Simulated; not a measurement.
Runs of the program on Ba. It takes space group Im-3m (No. 229, cubic). Conventional cell: a = 5.013 Å, b = 5.013 Å, c = 5.013 Å, α = 90.00°, β = 90.00°, γ = 90.00°. Ba (site symmetry m-3m) is surrounded by 8 Ba at 4.34 Å.

| level | pressure (GPa) |
| --- | --- |
| PBEsol | -0.7 |
| LDA | -1.3 |
| PBE | (a) |
| r2SCAN | 0.3 |

Alike in all rows: task band structure; potentials or basis all-electron LAPW, scalar-relativistic; no spin polarisation; cell as given; k mesh 8 × 8 × 8; cutoff (eV) 74; smearing fermi-dirac 0.05 eV; basis error allowed 0.001 eV/atom.

Problem. Estimate the missing entries.

Solution. (a) 0.0.

Timing: 4 timed runs behind this took 2.2 to 3.3 s of wall time each, on one thread of Intel Xeon Platinum 8488C (Sapphire Rapids). The hosts were shared, and the program was a development build.
